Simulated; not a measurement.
The system is CaSi2.

```xyz
3
Lattice="1.9191 1.1080 5.2785 -1.9191 1.1080 5.2785 0.0000 -2.2160 5.2785" Properties=species:S:1:pos:R:3 pbc="T T T"
Ca    0.0000    0.0000    0.0000
Si    0.0000    0.0000    3.1171
Si    0.0000    0.0000   12.7185
```

The cell is a database's computed one.

- Program: an electronic-structure code
- Task: relaxation of cell and atoms
- Functional: LDA
- Potentials or basis: built-in PAW
- Cutoff: 420 eV (not typed: the program's choice for these potentials)
- k mesh: 8 × 8 × 8
- Occupations: fermi-dirac, width 0.05 eV
- Spin: no spin polarisation

At the start: volume 22.45 Å³/atom.

Problem. Where does the relaxation end?

Solution. It ends after 7 steps and the volume is 21.28 Å³/atom (-5.2 %); space group R-3m (No. 166, to 0.05 Å).

Step by step:
```
step  energy change (eV)  largest force (eV/Å)  volume (Å³)
   1              0.0000                0.0457        67.35
   2             -0.0355                0.1873        63.19
   3             -0.0393                0.0331        63.97
   4             -0.0394                0.0073        63.88
   5             -0.0390                0.0071        63.88
   6             -0.0390                0.0001        63.84
   7             -0.0390                0.0001        63.84
```

Final structure:
```
CELL_PARAMETERS angstrom
1.89119 1.09188 5.15279
-1.89119 1.09188 5.15279
0.00000 -2.18375 5.15279
ATOMIC_POSITIONS crystal
Ca 0.00000 0.00000 0.00000
Si 0.19792 0.19792 0.19792
Si 0.80208 0.80208 0.80208
```

Caveat: the plane-wave basis is chosen anew once the cell has moved, so the energies of steps on either side of that aren't comparable; the PAW data sets come from PBE, with cores solved anew for the run's functional, which leaves a small shift of forces and pressure.

Time and hardware: the LDA cell relaxation behind this (3 atoms in its input) took 6.6 s of wall time on 2 threads of Intel Xeon 6975P-C (Granite Rapids), with a peak memory of 0.41 GiB. Command: `dft run input.yaml --threads 2 --pin off --max-ram 5632MiB --backend cpu --events-out ev --progress --plain --runs-dir out`. The host was shared with other jobs. The program was a development build.
